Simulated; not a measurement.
YHg as a strained film

Theory: DFT r2SCAN, scalar-relativistic, plane waves, PAW. Run with 500 eV cutoff, 14×14×14 k-mesh, Gaussian smearing of 0.10 eV, no spin polarisation.

Starting point, cell and atoms relaxed:

```
Y Hg
1.0
     3.70459    0.00000    0.00000
     0.00000    3.70459    0.00000
     0.00000    0.00000    3.70459
Y Hg
1 1
Direct
  0.50000 0.50000 0.50000
  0.00000 0.00000 0.00000
```

The a-b plane is strained alike in both directions, as on a substrate, while c and the atoms relax within the symmetry that the strain leaves. Stress is positive in compression; energies are free energies at the smearing used, per atom. In a metal the modulus and the response of c depend on the k mesh and the smearing, and in simple metals such as Al they can be off by tens of per cent.

Spin–orbit coupling is left out, which can shift energies with elements as heavy as these.

| strain (%) | c (Å) | σ in plane (GPa) | ΔE (meV/atom) |
| --- | --- | --- | --- |
| -6.0 | 4.0487 | 3.49 | 44.80 |
| -4.0 | 3.9071 | 3.14 | 21.84 |
| -2.0 | 3.7960 | 1.79 | 5.82 |
| +0.0 | 3.7046 | 0.00 | 0.00 |
| +2.0 | 3.6281 | -1.99 | 6.21 |
| +4.0 | 3.5527 | -3.71 | 24.41 |
| +6.0 | 3.4882 | -5.40 | 53.28 |

**Question.** Get the biaxial modulus twice, from the stresses and from the energies of the innermost pair.

**Answer.** From stress: M = −Δσ/Δε = (1.79 − (-1.99)) / 0.040 = 95 GPa. Two in-plane directions each store σε/2, so the energy density is Mε²: M = (mean ΔE)/(V ε²) = 6.01 meV / (25.421 Å³ × 0.020²) × 0.16022 GPa Å³/meV = 95 GPa. The two agree.

**Question.** How well does Mε², with M from the stresses, predict the outermost points?

**Answer.** 54.0 meV predicted against 44.8 computed at -6.0 %; 54.0 meV predicted against 53.3 computed at +6.0 %. The departures hold terms beyond second order and the noise of the energies.

**Question.** How does c respond, and up to what thickness can a film with 1 % or 2 % misfit stay coherent on a thick substrate?

**Answer.** c answers with ε_c = −1.13 ε. In an isotropic solid that ratio is 2ν/(1 − ν), so ν = r/(2 + r) = 0.36. A film of thickness h stores Mε²h per area, 9.5 mJ/m² per nm at 1 %. The Matthews–Blakeslee balance for pure edge misfit dislocations, h = b/(8πf(1 + ν)) × (ln(h/b) + 1), with b taken as the in-plane vector a = 3.70 Å, solved by iteration, gives 3.5 nm at f = 1 % and 1.2 nm at 2 %. This is an isotropic estimate in which the moduli cancel; the real Burgers vector, glide system, anisotropy and slow kinetics can shift it by a factor of a few, mostly upward.

Wall times with 2 atoms in the input, where recorded: r2SCAN single point, 15 s on one thread of Arm Neoverse V1; r2SCAN cell relaxation (6 runs), 2 to 3.4 min each on one thread of Arm Neoverse V2. Launch command: `dft run input.yaml --threads 1 --pin off --max-ram 2560MiB --backend cpu --events-out ev --progress --plain --runs-dir out`. Each time covers all that its run computed. The hosts were shared with other jobs. The program was a development build.
